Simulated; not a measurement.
CuPd under strain

Level of theory: DFT r2SCAN, scalar-relativistic, plane waves, PAW. Settings: 500 eV cutoff, 18×18×18 k-mesh, Gaussian smearing of 0.10 eV, no spin polarisation.

The relaxed crystal:

```xyz
2
Lattice="2.9798 0.0000 0.0000 0.0000 2.9798 0.0000 0.0000 0.0000 2.9798" Properties=species:S:1:pos:R:3 pbc="T T T"
Cu    0.0000    0.0000    0.0000
Pd    1.4899    1.4899    1.4899
```

Deformation: shear that moves c along a by the strain times its height over the a-b plane, the cell held and the atoms relaxed, all within the symmetry that the strain leaves. Energies are extrapolated to zero smearing.

| strain (%) | ΔE (meV/atom) | a (Å) | b (Å) | c (Å) |
| --- | --- | --- | --- | --- |
| +0.0 | 0.0 | 2.980 | 2.980 | 2.980 |
| +1.0 | 0.4 | 2.980 | 2.980 | 2.980 |
| +2.0 | 1.6 | 2.980 | 2.980 | 2.980 |
| +3.0 | 3.6 | 2.980 | 2.980 | 2.981 |
| +4.0 | 6.4 | 2.980 | 2.980 | 2.982 |
| +6.0 | 14.3 | 2.980 | 2.980 | 2.985 |

Problem. What stiffness (1/V) d²E/dε² at zero strain does a cubic fit over all points give?

Solution. A cubic fit gives (1/V) d²E/dε² = 100 GPa at zero strain (the shear constant for this plane and direction).

Time and hardware: 6 of the runs behind this (r2SCAN single point; inputs of 2 atoms) took 30 s to 2.5 min of wall time each (median 2 min), on one thread of Arm Neoverse N1 or Arm Neoverse V2. The hosts were shared with other jobs. The program was a development build.
